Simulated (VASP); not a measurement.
Here is a VASP 6.6.1 calculation.

The input INCAR:

```
PREC = Accurate
ENCUT = 520
EDIFF = 1E-7
ISMEAR = 0
SIGMA = 0.1
LREAL = False
LASPH = True
NELM = 100
ALGO = Fast
ISIF = 2
LWAVE = False
LCHARG = True
GGA = PE
IVDW = 12
LELF = True
LVHAR = True
NBANDS = 28
```

KPOINTS

```
Automatic mesh
0
Gamma
  6 6 2
```

The input POSCAR:

```
LiO
1.0
    3.1026344300      0.0000000000      0.0000000000
   -1.5513172100      2.6869602200      0.0000000000
    0.0000000000      0.0000000000      7.5699296000
Li O
4 4
Direct
    0.0000000000      0.0000000000      0.0000000000
    0.0000000000      0.0000000000      0.5000000000
    0.3333333400      0.6666666900      0.2500000000
    0.6666666900      0.3333333400      0.7500000000
    0.3333333400      0.6666666900      0.6485688700
    0.6666666900      0.3333333400      0.1485688700
    0.6666666900      0.3333333400      0.3514311300
    0.3333333400      0.6666666900      0.8514311300
```

Potentials or basis: VASP PAW PBE potentials, release 64 (Li_sv, O).

Command:

```console
$ cat potpaw_PBE.64/Li_sv/POTCAR potpaw_PBE.64/O/POTCAR > POTCAR
$ mpirun -np 1 vasp_std > vasp.out
```

Question: Estimate the dispersion energy per atom.

Answer: -0.209 eV.

Question: Estimate the largest force.

Answer: 0.201 eV/Å.

Forces on the atoms (eV/Å):
```
Li   0.000  0.000  0.000
Li   0.000  0.000  0.000
Li   0.000  0.000  0.000
Li   0.000  0.000  0.000
O    0.000  0.000 -0.201
O    0.000  0.000 -0.201
O    0.000  0.000  0.201
O    0.000  0.000  0.201
```

Time and hardware: the PBE+D3(BJ) single point behind this (8 atoms in its input) took 30 s (wall time) on one MPI rank of Intel Xeon Platinum 8488C (Sapphire Rapids). The host was shared, so the time is rough.
